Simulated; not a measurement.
# In2O3, one structure, two calculations

Cell: a Materials Project structure (computed, not necessarily an observed phase), its atoms then relaxed with PBE in this cell.

```
CELL_PARAMETERS angstrom
2.75810 1.59239 4.86369
-2.75810 1.59239 4.86369
0.00000 -3.18478 4.86369
ATOMIC_POSITIONS crystal
In 0.64232 0.64232 0.64232
In 0.85768 0.85768 0.85768
In 0.35768 0.35768 0.35768
In 0.14232 0.14232 0.14232
O 0.04630 0.75000 0.45370
O 0.75000 0.45370 0.04630
O 0.45370 0.04630 0.75000
O 0.95370 0.25000 0.54630
O 0.54630 0.95370 0.25000
O 0.25000 0.54630 0.95370
```

Sites (sets of like atoms) are named by element and the number of their first atom in this list.

First run. The numbers come from a DFT calculation (PBE, plane waves and PAW, scalar-relativistic, 420 eV cutoff, Γ-centred 6×6×6 k-points, Fermi–Dirac smearing 0.01 eV).

```csv
site,atom,V_zz (10²¹ V/m²),η
In,1,4.64,0.00
O,5,-4.52,0.55
```

Second run. The same atoms and settings, except that the functional is r2SCAN and the cutoff is 500 eV.

Task: What does the second run give?

Result: 

```
site  atom   V_zz     η  change of V_zz
  In     1   4.73  0.00           +0.09
   O     5  -4.29  0.56           +0.23
```

The largest change of V_zz is on O, from -4.52 to -4.29. In per cent, |V_zz| changes by +2 on In, -5 on O (all sites that start above 0.5).

For the first run: At this cell the PBE pressure is 5 GPa, so with PBE the cell would grow if it were relaxed. The entry's cell may itself be off. Without spin–orbit coupling (the program notes it for In) the gradients can shift by some per cent, and by up to a factor of two, as the program warns.
For the second run: Without spin–orbit coupling (the program notes it for In) the gradients can shift by some per cent, and by up to a factor of two, as the program warns.

Time and hardware: of two timed runs behind this (inputs of 10 atoms), the shorter needed 36 s of wall time and the longer 38 s, on one thread of Arm Neoverse V2. Launch command: `dft run input.yaml --threads 1 --pin off --max-ram 3072MiB --backend cpu --events-out ev --progress --plain --runs-dir out`. The hosts were shared with other jobs. The program was a development build.
